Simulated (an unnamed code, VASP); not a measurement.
## MgH2O2: VASP beside the unnamed code

```
Mg H O
1.0
     3.14245    0.00000    0.00000
    -1.57122    2.72144    0.00000
     0.00000    0.00000    4.61682
Mg H O
1 2 2
Direct
  0.00000 0.00000 0.00000
  0.66667 0.33333 0.56570
  0.33333 0.66667 0.43430
  0.66667 0.33333 0.77441
  0.33333 0.66667 0.22559
```

Alike in both runs: task single point; functional PBE; dispersion D3(BJ); k mesh 6 × 6 × 4; occupations gaussian, width 0.1 eV; no spin polarisation.

|  | VASP | unnamed code |
| --- | --- | --- |
| version | VASP 6.6.1 | unnamed code |
| potentials or method | VASP PAW PBE potentials, release 64 (Mg, H, O) | scalar-relativistic, plane waves, PAW |
| plane-wave cutoff (eV) | 520 | 420 |
| valence electrons in the cell | 16 | 24 |

The unnamed code gave:

* gap on the k mesh at the Fermi level (eV): 4.56
* least direct gap on the mesh (eV): 4.56
* pressure (GPa): 1.5
* largest component of the traceless stress (GPa): 0.72
* rms of the force components (eV/Å): 0.117

**Question.** Which values does VASP return?

**Answer.** gap on the k mesh at the Fermi level (eV): 4.54; least direct gap on the mesh (eV): 4.54; pressure (GPa): 1.2; largest component of the traceless stress (GPa): 1.61; rms of the force components (eV/Å): 0.185.

Atom by atom the forces differ by 0.068 eV/Å (rms over components). The two sets of potentials don't hold the same shells in valence. The unnamed code warned: «structure_snapped_to_symmetry».

How long it took:

|  | VASP | unnamed code |
| --- | --- | --- |
| wall time | not given | 1.2 s |
| run on | 1 core | 1 thread |
| processor | AMD EPYC 7R43 (Zen 3) | Arm Neoverse V1 |
| launch command | `mpirun -np 1 vasp_std > vasp.out` | `dft run input.yaml --threads 1 --pin off --max-ram 2048MiB --backend cpu --events-out ev --progress --plain --runs-dir out` |

Each run was timed once on a shared host, so it is rough. A run may also have computed things that aren't shown. The unnamed code was a development build.
